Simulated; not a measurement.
# Relaxing yttrium (hcp)

Method: DFT, revPBE, plane waves (420 eV) with PAW, scalar-relativistic. (PAW data from PBE, frozen cores regenerated.)

k-point mesh 10×10×6, Fermi-Dirac smearing 0.1 eV, no spin polarisation. Cell and atoms relax.

Starting structure:

```yaml
crystal:
  lattice:
    - [3.647399542, 0.0, 0.0]
    - [-1.823699771, 3.1587406611, 0.0]
    - [0.0, 0.0, 5.7306]
  atoms:
    - { symbol: "Y", position: [0.3333333333, 0.6666666667, 0.25] }
    - { symbol: "Y", position: [0.6666666667, 0.3333333333, 0.75] }
hamiltonian:
  xc: revpbe
  pseudopotentials:
    kind: paw
    paw:
      "Y": "pseudopotentials/Y.paw"
basis:
  ecutwfc: 420
  fft_grid_basis: typed
kpoints:
  mp_grid: { grid: [10, 10, 6], shift: [0, 0, 0] }
magnetization:
  spin_polarized: false
scf:
  occupations: { method: fermi_dirac, width: 0.1 }
relax:
  max_steps: 60
  f_tol: 0.01
  cell: {}
```

Task: What cell does the relaxation end in?

Result: P6_3/mmc with a = 3.686 Å, c = 5.757 Å (c/a = 1.562); 33.86 Å³ per atom against 33.01 at the start (2.6 %).

Task: How much energy does the relaxation gain?

Result: 2.8 meV per atom.

Time and hardware: the revPBE relaxation behind this (2 atoms in its input) needed 15 s (wall time) on one thread (processor not recorded). The program was a development build.
